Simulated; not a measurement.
# Compressing VO: a fit and a missing row

VO, Fm-3m, a = 4.362 Å. The structure is a COD entry; whether it is the stable form wasn't checked. The program: r2SCAN, PAW, 500 eV, Γ-centred 16×16×16 mesh on 2 atoms, Gaussian smearing 0.10 eV; collinear spin, largest moment 2.3 μB. Symmetry fixes shape and atoms, so the cell is only scaled; pressure is positive in compression.

| V (Å³/atom) | P (GPa) |
| --- | --- |
| 9.753 | 10.87 |
| 10.064 | ? |
| 10.375 | 0.00 |
| 10.686 | -4.62 |
| 10.998 | -8.59 |

Problem. Take V0 = 10.375 Å³/atom, fit the third-order Birch–Murnaghan form to the other rows, and predict the missing pressure.

Solution. With the Eulerian strain f = ½[(V0/V)^(2/3) − 1] and y = P/[3f(1 + 2f)^(5/2)], the form is the line y = B0 + 1.5 B0 (B0′ − 4) f. Rows (f, y): 0.02104, 155.3; -0.00975, 165.9; -0.01907, 165.5. Means f = -0.002593, y = 162.23; Σ(Δf)² = 0.0008812, ΣΔfΔy = -0.2439; the slope is their ratio. y = 161.5 − 276.8 f GPa, so B0 = 161.5 GPa and B0′ = 4 + 2 × (-276.8)/(3 × 161.5) = 2.86. At V = 10.064, f = 0.01025, y = 158.66 and P = 5.13 GPa. The run gave 4.85 GPa, so the fit is 0.28 GPa too high, 1.4 % of the span of the series, against an rms of 0.05 GPa on the fitted rows. The records show no cause, and too few rows are left to test a further term.

The state reached may not be the lowest one. The cell holds one magnetic atom, so it can only be ferromagnetic; an antiferromagnetic order may lie lower.

Wall-clock times with 2 atoms in the input, where recorded: r2SCAN single point (4 runs), 9.2 to 10 s each; r2SCAN cell relaxation, 27 s. They ran on one thread (processor not recorded). Each time covers all that its run computed. The program was a development build.
